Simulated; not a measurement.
YRh: enthalpy against pressure

YRh, Pm-3m, a = 3.383 Å. The structure is a COD entry; whether it is the stable form wasn't checked. The program: PBEsol, PAW, 420 eV, Γ-centred 12×12×12 mesh on 2 atoms, Gaussian smearing 0.10 eV; no spin polarisation. Cell and atoms are relaxed at each pressure, and no other structure is tried, so the rows at high pressure may lie past a change of phase. y is the enthalpy over the state at zero pressure; there V0 = 19.365 Å³/atom. The pressures are the targets, met within 0.06 GPa.

| P (GPa) | y (eV/atom) |
| --- | --- |
| -1.0 | -0.1214 |
| 0.0 | 0.0000 |
| 1.0 | 0.1204 |
| 4.0 | 0.4759 |
| 12.0 | 1.3888 |
| 25.0 | ? |
| 50.0 | 5.2576 |
| 90.0 | 8.8298 |

**Question.** Fit y = c1 P + c2 P² + c3 P³ to the other rows, say what c1 and c2 mean, and predict the missing value.

**Answer.** Least squares on the rows shown. y = 0.11999 P − 0.00036382 P² + 1.3413×10⁻⁶ P³. Since dH/dP = V, c1 is V0: 0.11999 eV/GPa × 160.2 = 19.222 Å³ against 19.365; c2 = −V0/(2B0) gives B0 = 165 GPa, where a Birch–Murnaghan fit to the volumes of the same runs (not shown) gives 122 GPa: a cubic over this range folds the higher terms into c2. At P = 25.0 the fit asked for gives 2.7933 eV/atom. The run gave 2.7844 eV/atom, so the fit is 0.0089 eV/atom too high, 0.099 % of the span of the series, against an rms of 0.0010 eV/atom on the fitted rows. With a term in P⁴ added, a fit to the same known rows predicts 2.7829 eV/atom, so most of the miss is curvature that the known rows already hold. Also, this row ran on the mesh 14×14×14, its neighbour on 12×12×12, which can shift it a little.

The mesh isn't the same in all rows (12×12×12, 14×14×14).

Cost: 8 of the runs behind this (inputs of 2 atoms) took 7.5 to 22 s of wall time each (median 15 s), on 1 to 2 threads of Arm Neoverse V1 or Intel Xeon Platinum 8488C (Sapphire Rapids). Among them: PBEsol cell relaxation, 9.6 s on 2 threads. Launch command of the longest: `dft run input.yaml --threads 1 --pin off --max-ram 2560MiB --backend cpu --events-out ev --progress --plain --runs-dir out`. The hosts were shared, and the program was a development build.
